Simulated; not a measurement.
## Structures of InSb$_{3}$: which is lowest?

Plane-wave DFT with scalar-relativistic PAW potentials, cutoff 500 eV, Γ-centred meshes chosen by cell and gap, Gaussian smearing with energies taken to zero width. Every cell was relaxed (cell and atoms) in a run of its own, within the symmetry of its start. Functional: r2SCAN.

Relaxed structures (starts from databases or built by putting these elements on another compound's sites):
A. Pm-3m, 4 atoms in the computed cell, a = 4.791 Å; sites (symmetry × multiplicity) In m-3m × 1, Sb 4/mm.m × 3; start: database
B. Fm-3m, 4 atoms in the computed cell, a = 7.545 Å; sites (symmetry × multiplicity) In m-3m × 4, Sb -43m × 8 + m-3m × 4; start: database
C. Pm-3n, 8 atoms in the computed cell, a = 6.049 Å; sites (symmetry × multiplicity) In m-3. × 2, Sb -4m.2 × 6; start: built

Rank them by energy. Could pressure change the order?

| structure | group | E − E(lowest) (meV/atom) | V (Å³/atom) | gap on mesh (eV) |
| --- | --- | --- | --- | --- |
| B | Fm-3m | 0.0 | 26.84 | 0.00 |
| A | Pm-3m | 28.8 | 27.48 | 0.00 |
| C | Pm-3n | 154 | 27.67 | 0.00 |

B is lowest, 29 meV/atom under A. The lowest is also the densest of these, so pressure wouldn't bring one of the others in at first order. Other structures may lie lower than all of these, and vibrations aren't counted.

Spin-orbit coupling is left out, which matters for the bands of heavy elements.

Cost: 3 timed runs behind this (r2SCAN cell relaxation; inputs of 4 to 8 atoms) took 79 s to 4.6 min of wall time each, on one thread of various AMD EPYC and Intel Xeon processors. Launch command: `dft run input.yaml --threads 1 --pin off --max-ram 2560MiB --backend cpu --events-out ev --progress --plain --runs-dir out`. The hosts were shared, and the program was a development build.
